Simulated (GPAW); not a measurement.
## HfS2: optical spectrum with PBE+U

The system is HfS2.

```
Hf S
1.0
     3.63966    0.00000    0.00000
    -1.81983    3.15204    0.00000
     0.00000    0.00000    6.05556
Hf S
1 2
Cartesian
  0.0123 -0.0068 -0.0060
  -0.0044 2.0970 1.4281
  1.8301 1.0552 4.6323
```

The cell is a database's computed one.

The cell isn't the ideal one: atoms moved at random, drawn with an rms of 0.02 Å.

```yaml
Program: GPAW 26.7.0
Task: optical spectrum
Functional: PBE
Potentials_or_basis: GPAW PAW data sets (gpaw-data 1.2.1)
Cutoff: 400 eV
Basis: pw
k_mesh: 7 × 7 × 4
Occupations: fermi-dirac, width 0.001 eV
Spin: no spin polarisation
Hubbard_terms: Hf d U = 8 eV
Kernel: RPA
Eta: 0.1 eV
Response_ecut: 40 eV
Scissors: 1 eV
Maxiter: 150
Response_k_mesh: 13 × 13 × 7
Domega0: 0.05 eV
Omega2: 10 eV
Response_bands: 36
Directions: "[\"x\", \"y\", \"z\"]"
Intraband: no
```

```json
{"Band gap on the k mesh": "2.64 eV, indirect (least direct gap 3.44 eV)"}
```

Dielectric function (mean over the directions given):
```csv
energy (eV),real part,imaginary part
0.25,4.40,0.00
1.15,4.48,0.01
2.18,4.73,0.03
3.17,5.23,0.07
4.16,6.53,0.25
5.16,6.50,5.78
6.15,4.41,2.61
7.12,5.47,5.35
8.16,3.05,5.49
9.18,0.66,5.87
10.06,-0.36,4.53
11.09,-0.55,3.40
12.08,-0.63,2.34
13.00,-0.59,2.26
14.10,-0.46,1.54
15.13,-0.29,1.21
16.21,0.05,1.07
17.36,0.09,1.06
18.58,-0.10,0.97
19.87,0.02,0.71
```

Run time: 17 min on 1 thread of Arm Neoverse V1, on a shared host, peak memory 1.1 GiB.

Caveat: the long-wavelength limit can be off by several per cent where d states take part; response on these states lacks terms of the Hamiltonian; independent-particle spectra lack excitons; spin-orbit coupling is left out, which moves the levels of the heavy elements; an odd mesh through Γ misses points on the zone boundary, where band edges often lie.
